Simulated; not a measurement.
# MgTe: response to strain

MgTe is deformed so: equal xx and yy strain of +1 %. What stress and forces result, by LAPW, PAW and all-electron datasets made for the crystal?

Computed with an electronic-structure code (DFT PBEsol, scalar-relativistic, unless a step's input says otherwise).

**1. The structure to begin with**

The structure is hexagonal, space group P6_3mc (No. 186). The conventional cell has a = 4.540 Å, b = 4.540 Å, c = 7.395 Å, α = 90.00°, β = 90.00°, γ = 120.00°. Around Mg (site symmetry 3m) lie 4 Te at 2.74 to 2.79 Å. Te (site symmetry 3m) has 4 Mg at 2.74 to 2.79 Å in its first shell of neighbours.

As a file:

```xyz
4
Lattice="4.5400 0.0000 0.0000 -2.2700 3.9318 0.0000 0.0000 0.0000 7.3950" Properties=species:S:1:pos:R:3 pbc="T T T"
Mg    0.0000    2.6212    0.0000
Mg    2.2700    1.3106    3.6975
Te    0.0000    2.6212    2.7361
Te    2.2700    1.3106    6.4336
```

Atoms are numbered in the order of the input: Mg1, Mg2, Te3, Te4.

**2. The deformed structure**

Space group P6_3mc before, P6_3mc after.

**3. Full-potential LAPW**

input.yaml

```yaml
crystal:
  lattice:
    - [4.585402041, 0.0, 0.0]
    - [-2.2927010205, 3.971074654, 0.0]
    - [0.0, 0.0, 7.395]
  atoms:
    - { symbol: Mg, position: [0.3333333333, 0.6666666667, 0.0] }
    - { symbol: Mg, position: [0.6666666667, 0.3333333333, 0.5] }
    - { symbol: Te, position: [0.3333333333, 0.6666666667, 0.37] }
    - { symbol: Te, position: [0.6666666667, 0.3333333333, 0.87] }
kpoints:
  mp_grid: { grid: [10, 10, 6] }
  band_path:
    path:
      - [0.0, 0.0, 0.0]
      - [0.5, 0.0, 0.0]
      - [0.3333333333, 0.3333333333, 0.0]
      - [0.0, 0.0, 0.0]
      - [0.0, 0.0, 0.5]
      - [0.5, 0.0, 0.5]
      - [0.3333333333, 0.3333333333, 0.5]
      - [0.0, 0.0, 0.5]
      - [0.5, 0.0, 0.5]
    npoints: 5
scf:
  occupations: { method: fermi_dirac, width: 0.05 }
hamiltonian:
  xc: pbesol
  pseudopotentials: { kind: all_electron, lapw: { basis_error: 0.001 } }
output:
  forces: true
  stress: true
  eigenvalues: true
```

Run with:

```bash
$ dft run input.yaml --threads 1 --pin off --max-ram 4096MiB --backend cpu --events-out ev --progress --plain --runs-dir out
```

The program printed, shortened:

```text
LAPW: plane waves up to 7.453 Å⁻¹, error target 1.0e-3 eV per atom; small_component_spin mean_spin; Mg in spheres of 1.249 Å, 10 of its electrons in bands, Dirac shells []; Te in spheres of 1.487 Å, 24 of its electrons in bands, Dirac shells []
[...]
Pseudopotentials: kind: all_electron
Pseudopotential: Mg, LAPW, valence charge 10, Koelling and Harmon's equation, gaussian nucleus
Pseudopotential: Te, LAPW, valence charge 24, Koelling and Harmon's equation, gaussian nucleus
Functional definition: PBEsol
[...]
Crystal: 4 atoms, lattice volume = 134.655 Å³
Basis set: ecut = 211.6470577732466 eV, 965 PW (Γ), exchange–correlation at level 2
Bands: 41, of which v1, the nominal top of the filled ones, is band 34 counted from 1 (33 counted from 0)
Symmetry: 12 space group operations
Space group: P63mc (ITA 186), of the structure as read, at distance tolerance 5.1e-5 Å
k-points: 56 of 600 (time reversal used)
[...]
SCF iter   1: F=—  HF=-380494.841140 eV  |F-HF|=—  |Δ(HF+E_count)|=         —  Δρ=2.12e-2  dr2=1.28e0  ethr=1.88e-3  ⟨swp⟩=2.0  Hψ=15088  notcnv=0
[...]
the basis was enlarged: its passes take 78.8 KiB over the memory plan, 1 of 1 planned eigensolver slots
[...]
SCF iter   8: F=-380494.472582 eV  HF=-380494.472582 eV  |F-HF|=9.09e-8  |Δ(HF+E_count)|=   3.78e-6  Δρ=5.95e-6  dr2=7.02e-8  ethr=2.80e-9  ⟨swp⟩=3.0  Hψ=7056  notcnv=0
[...]
NSCF: frozen V_eff on 41 k-points
SCF converged after 8 iterations
Free energy (F): -380494.472582 eV
[...]
E sigma→0 (E₀):  -380494.472582 eV
Fermi energy:    6.430855 eV
[...]
--- Forces (eV/Å), atoms counted from 1 ---
  atom   1  Mg     0.00000000    -0.00000000    -0.27314946
  atom   2  Mg     0.00000000     0.00000000    -0.27314946
  atom   3  Te    -0.00000000     0.00000000     0.27310748
  atom   4  Te     0.00000000    -0.00000000     0.27310748
[...]
--- Stress (GPa, compression-positive) ---
       -0.805028       0.000000       0.000000
       -0.000000      -0.805028       0.000000
        0.000000       0.000000       0.878060
  P = ⅓ Tr σ = -0.2440 GPa (-2.440 kbar)
--- Band table (eV; the first three rows and the last of 56) ---
[...]
```

Wall time 96 s (1 thread of Arm Neoverse V1, shared host); peak memory 0.51 GiB.

Result: pressure -0.24 GPa; gap 2.34 eV, direct at Γ; largest force 0.273 eV/Å.

**4. PAW with frozen cores**

input.yaml

```yaml
crystal:
  lattice:
    - [4.585402041, 0.0, 0.0]
    - [-2.2927010205, 3.971074654, 0.0]
    - [0.0, 0.0, 7.395]
  atoms:
    - { symbol: Mg, position: [0.3333333333, 0.6666666667, 0.0] }
    - { symbol: Mg, position: [0.6666666667, 0.3333333333, 0.5] }
    - { symbol: Te, position: [0.3333333333, 0.6666666667, 0.37] }
    - { symbol: Te, position: [0.6666666667, 0.3333333333, 0.87] }
kpoints:
  mp_grid: { grid: [10, 10, 6] }
scf:
  occupations: { method: fermi_dirac, width: 0.05 }
hamiltonian:
  xc: pbesol
  pseudopotentials: { kind: paw }
output:
  forces: true
  stress: true
  eigenvalues: true
  efg: { contact_densities: true }
  write_density: true
  write_potential: true
  elf: true
  volumetric_format: npy
```

Run with:

```bash
$ dft run input.yaml --threads 1 --pin off --max-ram 4096MiB --backend cpu --events-out ev --progress --plain --runs-dir out
```

The program printed:

```text
Te: output.efg is read without spin–orbit coupling, which moves field gradients at and beside such atoms by some per cent and up to a factor of two; PAW files take it under magnetization.noncollinear and magnetization.spin_orbit
Engine: dft
Pseudopotentials: kind: paw
Pseudopotential: Mg, paw, valence charge 10, recommended cutoff 420 eV (normal)
Pseudopotential: Te, paw, valence charge 16, recommended cutoff 420 eV (normal)
[... 1 set-up line as earlier in the session ...]
  exchange = pbesol_x
  correlation = pbesol_c
Crystal: 4 atoms, lattice volume = 134.655 Å³
Basis set: ecut = 420 eV, 2635 PW (Γ), exchange–correlation on 64×64×100 points (8 copies of the dense FFT grid, shifted against one another)
Bands: 32, of which v1, the nominal top of the filled ones, is band 26 counted from 1 (25 counted from 0)
[... 2 set-up lines as earlier in the session ...]
k-points: 56 of 600 (time reversal used)
Non-local potential: Mg, projectors of the file, l = 0: 3, l = 1: 2, l = 2: 1
Non-local potential: Te, projectors of the file, l = 0: 2, l = 1: 2, l = 2: 2, l = 3: 2
PAW form: soft (Blöchl's): semilocal exchange-correlation on the pseudo side does not see the compensation charge
PAW frozen core: Mg, regenerated for the run's functional, and the local potential with it (the file was generated under x = pbe(κ = 0.804, μ = 0.2195149727645171), c = pbe(β = 0.06672455060314922))
PAW frozen core: Te, regenerated for the run's functional, and the local potential with it (the file was generated under x = pbe(κ = 0.804, μ = 0.2195149727645171), c = pbe(β = 0.06672455060314922))
PAW one-centre angular grid: Mg, 110 points (default); XC on 64 Gauss nodes
PAW one-centre angular grid: Te, 590 points (default); XC on 64 Gauss nodes
Initial density: superposition of atomic densities (neutral atoms: chi_scale 0, normalization atom), corrected by the library's trained network
Initial wavefunctions: pseudopotential atomic-orbital guess
Functional: x = pbesol(κ = 0.804, μ = 0.12345679012345678), c = pbesol(β = 0.046)
SCF iter   1: F=—  HF=-17630.420214 eV  |F-HF|=—  |Δ(HF+E_count)|=         —  Δρ=2.11e-3  dr2=7.31e-3  ethr=1.77e-3  ⟨swp⟩=7.5  Hψ=8659  notcnv=0
preconditioner: auto → Resta (q_TF=auto, 2.328 Å⁻¹)  ε∞=3.3  [insulator: Δε(μ)=2.340 eV  Ē_g=8.515 eV  σ=0.050 eV  W_gap=1.00  n_scr=34 (ndim 8)  ℏωp=12.8 eV  f_vac=0.109  D(μ)=0.00/eV (n_scr^D=0)  ε∞_Penn≈3.3]
SCF iter   2: F=—  HF=-17630.416674 eV  |F-HF|=—  |Δ(HF+E_count)|=   3.54e-3  Δρ=1.09e-3  dr2=2.29e-3  ethr=1.41e-5  ⟨swp⟩=2.5  Hψ=3581  notcnv=0  defer=12
SCF iter   3: F=—  HF=-17630.416519 eV  |F-HF|=—  |Δ(HF+E_count)|=   1.56e-4  Δρ=2.51e-4  dr2=1.24e-4  ethr=4.41e-6  ⟨swp⟩=3.0  Hψ=3158  notcnv=0  defer=13
SCF iter   4: F=—  HF=-17630.416575 eV  |F-HF|=—  |Δ(HF+E_count)|=   5.63e-5  Δρ=1.09e-4  dr2=3.01e-5  ethr=2.38e-7  ⟨swp⟩=2.0  Hψ=2710  notcnv=0  defer=13
SCF iter   5: F=—  HF=-17630.416560 eV  |F-HF|=—  |Δ(HF+E_count)|=   1.50e-5  Δρ=2.90e-5  dr2=1.52e-6  ethr=5.80e-8  ⟨swp⟩=2.4  Hψ=3128  notcnv=0  defer=13
SCF iter   6: F=-17630.416564 eV  HF=-17630.416563 eV  |F-HF|=2.47e-7  |Δ(HF+E_count)|=   3.21e-6  Δρ=6.31e-6  dr2=9.37e-8  ethr=1.92e-10  ⟨swp⟩=12.1  Hψ=14554  notcnv=0
SCF 1 converged in 6 iterations: F = -17630.416564 eV  dr2 = 9.37e-8
SCF converged after 6 iterations
Free energy (F): -17630.416564 eV
Harris-Foulkes:  -17630.416563 eV  (|F-HF|=2.47e-7)
Internal energy: -17630.416564 eV  (E = F + TS)
E sigma→0 (E₀):  -17630.416564 eV
Fermi energy:    5.504492 eV
--- Per-component energies (eV) ---
  E_band       = -1336.220178
  E_kinetic    = 513.470493
  E_local      = -6632.606814  (includes V_loc(G=0)·N_el)
  E_nonlocal   = -422.049019
  E_hartree    = 3152.600488
  E_xc         = -303.878824
  E_vxc        = -282.552253  (∫ρ·V_xc dr)
  E_paw        = -9733.896960  (= ΣΔE_a)
  E_vpaw       = -817.688306  (= ΣTr[D̂ρ^β])
  E_aug_tail   = -0.000370  (compensation charges beyond the density's cutoff)
  E_ewald      = -4204.922912
  E_core_change = 0.867355  (= ΣΔE_core)
  E_smearing   = -0.000000  (= −TS)
  E_closure    = 0.000000  (closes the sum)
  Σ components = -17630.416564   (vs F -17630.416564, Δ=0.00e0)
--- Forces (eV/Å), atoms counted from 1 ---
  atom   1  Mg    -0.00000000    -0.00000000    -0.27339905
  atom   2  Mg    -0.00000000     0.00000000    -0.27339905
  atom   3  Te    -0.00000000     0.00000000     0.27341295
  atom   4  Te     0.00000000    -0.00000000     0.27341295
  max |Σ_I F_I| component: 2.78e-5 eV/Å
--- Stress (GPa, compression-positive) ---
       -0.801022       0.000000       0.000000
        0.000000      -0.801022       0.000000
        0.000000      -0.000000       0.883525
  P = ⅓ Tr σ = -0.2395 GPa (-2.395 kbar)
--- PAW observables at the nuclei: V_zz in 10²¹ V/m², potentials from the cell's mean, atoms counted from 1 ---
  atom   1  Mg V_zz =    -0.333753   η = 0.0000   by run symmetry: allowed
            electrostatic potential = -1098.944286 V   contact ρ = 7764.148178 e/Å³
  atom   2  Mg V_zz =    -0.333753   η = 0.0000   by run symmetry: allowed
            electrostatic potential = -1098.944286 V   contact ρ = 7764.148178 e/Å³
  atom   3  Te V_zz =    -0.175123   η = 0.0000   by run symmetry: allowed
            electrostatic potential = -8643.666332 V   contact ρ = 1466621.810492 e/Å³
  atom   4  Te V_zz =    -0.175123   η = 0.0000   by run symmetry: allowed
            electrostatic potential = -8643.666332 V   contact ρ = 1466621.810492 e/Å³
--- Band table (eV; the first three rows and the last of 56) ---
  k-point 0: bands = ["-70.4877", "-70.4877", "-37.4305", "-37.4305", "-37.4305", "-37.4305", "-37.4274", "-37.4272", "-30.8095", "-30.8092", "-30.8044", "-30.8044", "-30.8043", "-30.8043", "-30.7969", "-30.7969", "-30.7966", "-30.7966", "-6.0092", "-5.3842", "0.9322", "3.7617", "3.7617", "4.2037", "4.2687", "4.2687", "6.6129", "7.1638", "9.4929", "9.4929", "9.9868", "10.5223"]
  k-point 1: bands = ["-70.4877", "-70.4877", "-37.4305", "-37.4305", "-37.4305", "-37.4305", "-37.4274", "-37.4272", "-30.8095", "-30.8092", "-30.8044", "-30.8044", "-30.8043", "-30.8043", "-30.7968", "-30.7968", "-30.7966", "-30.7966", "-5.9735", "-5.4340", "1.0871", "3.7883", "3.7923", "3.7923", "4.2308", "4.2308", "7.0009", "7.2354", "9.5002", "9.5002", "9.8143", "10.3617"]
  k-point 2: bands = ["-70.4877", "-70.4877", "-37.4305", "-37.4305", "-37.4305", "-37.4305", "-37.4273", "-37.4273", "-30.8094", "-30.8092", "-30.8044", "-30.8044", "-30.8043", "-30.8043", "-30.7968", "-30.7968", "-30.7966", "-30.7966", "-5.8723", "-5.5628", "1.5267", "2.9893", "3.8780", "3.8780", "4.1306", "4.1306", "7.4298", "7.5679", "9.5680", "9.5680", "9.6849", "10.0400"]
  k-point 55: bands = ["-70.4877", "-70.4877", "-37.4305", "-37.4305", "-37.4305", "-37.4305", "-37.4273", "-37.4273", "-30.8090", "-30.8090", "-30.8045", "-30.8045", "-30.8043", "-30.8043", "-30.7966", "-30.7966", "-30.7965", "-30.7965", "-5.2756", "-5.2756", "1.2864", "1.2864", "2.4012", "2.4012", "3.6017", "3.6017", "8.0897", "8.0897", "9.3376", "9.3376", "10.5805", "10.5805"]
```

Run time: 30 s. Hardware: 1 thread of Arm Neoverse V1, shared host; peak memory 0.48 GiB.

This run gives: pressure -0.24 GPa; gap on the k mesh 2.34 eV; largest force 0.273 eV/Å; Vzz Mg1 -0.33 (η = 0.00), Te3 -0.18 (η = 0.00) (10²¹ V/m²).

Density in a lattice plane of the grid's cell (edges 4.59 and 7.39 Å, at 0.333 of the third edge), which holds Mg and Te.

Ten even steps from '0' (0.02 e/Å³) to '9' (24.40 e/Å³):
```
00000000011000
00000000254100
00000000255100
00000000121000
00000000000000
00000000000000
00000000000000
00000000000000
00000000143000
00000000297100
00000000143000
00000000000000
00000000000000
00000000000000
00000000000000
00000000000000
00000000000000
00000000000000
00000000000000
00000000000000
```
Columns run along the first of these edges and rows up along the second, over one cell in 14 and 20 even steps from the bottom left corner. Atoms in the plane (fractional): Mg at (0.67, 0.50), Te at (0.67, 0.87).

ELF in the same plane.

Values, 12 rows by 8 columns:
```
0.74 0.20 0.38 0.76 0.47 0.05 0.14 0.59
0.66 0.15 0.30 0.69 0.44 0.03 0.11 0.54
0.45 0.06 0.13 0.59 0.65 0.54 0.57 0.69
0.13 0.03 0.04 0.26 0.65 0.71 0.71 0.55
0.16 0.21 0.20 0.14 0.05 0.26 0.19 0.06
0.60 0.63 0.63 0.43 0.16 0.29 0.39 0.05
0.74 0.70 0.71 0.68 0.09 0.29 0.19 0.22
0.66 0.65 0.66 0.61 0.30 0.06 0.09 0.43
0.45 0.59 0.56 0.36 0.11 0.04 0.05 0.17
0.13 0.30 0.26 0.09 0.04 0.05 0.05 0.05
0.15 0.08 0.09 0.22 0.44 0.54 0.52 0.37
0.60 0.11 0.22 0.70 0.69 0.53 0.56 0.75
```
Columns run along the first of these edges and rows up along the second, over one cell in 8 and 12 even steps from the bottom left corner. Atoms in the plane (fractional): Mg at (0.67, 0.50), Te at (0.67, 0.87).

Both are smooth fields of the valence electrons: close to the nuclei they are not physical.

Outside the cores ELF peaks at 0.85 on the Mg–Te line, 1.4 Å from Mg.

(Part 1 of 2 ends here.)
